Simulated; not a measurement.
Write the native input for the program that does the following.

| Item | Value |
| --- | --- |
| Task | relaxation of cell and atoms |
| Functional | PBEsol |
| Potentials or basis | all-electron LAPW, scalar-relativistic |
| Basis error allowed | 0.001 eV/atom |
| k mesh | 6 × 6 × 6 |
| Occupations | fermi-dirac, width 0.05 eV |
| Spin | no spin polarisation |
| Target pressure | 20 GPa |

Cs:

```
Cs
1.0
     0.00000    3.94834    3.94834
     3.94834    0.00000    3.94834
     3.94834    3.94834    0.00000
Cs
1
Direct
  0.00000 0.00000 0.00000
```

This isn't the form of Cs at room conditions, which is bcc.

One way to write it, as run:

input.yaml

```yaml
crystal:
  lattice:
    - [0.0, 3.94833574, 3.94833574]
    - [3.94833574, 0.0, 3.94833574]
    - [3.94833574, 3.94833574, 0.0]
  atoms:
    - { symbol: Cs, position: [0.0, 0.0, 0.0] }
kpoints:
  mp_grid: { grid: [6, 6, 6] }
scf:
  occupations: { method: fermi_dirac, width: 0.05 }
hamiltonian:
  xc: pbesol
  pseudopotentials: { kind: all_electron, lapw: { basis_error: 0.001 } }
output:
  forces: true
  stress: true
relax:
  f_tol: 0.005
  max_steps: 60
  cell: { p_target: 20 }
```

Potentials or basis: all-electron LAPW, scalar-relativistic.

Run with:

```bash
$ dft run input.yaml --threads 1 --pin off --max-ram 3072MiB --backend cpu --events-out ev --progress --plain --runs-dir out
```

It gave:

The relaxed volume is 27.01 Å³/atom and the relaxed cell is a = 3.368 Å, b = 3.368 Å, c = 3.368 Å, α = 60.00°, β = 60.00°, γ = 60.00°. The space group after relaxing (to 0.05 Å) is Fm-3m (No. 225), the energy change on relaxing (the enthalpy is what falls) is +1582.9 meV/atom and the ionic steps are 12. The pressure after relaxing is 20.0 GPa and the band gap on the k mesh is none (metal or under the smearing width).

Caveat: the volume moved by over 15 %.

Run time: 12 s on 1 thread of AMD EPYC 7R43 64-Core Processor (Zen 3), with other jobs on the host, peak memory 0.27 GiB.
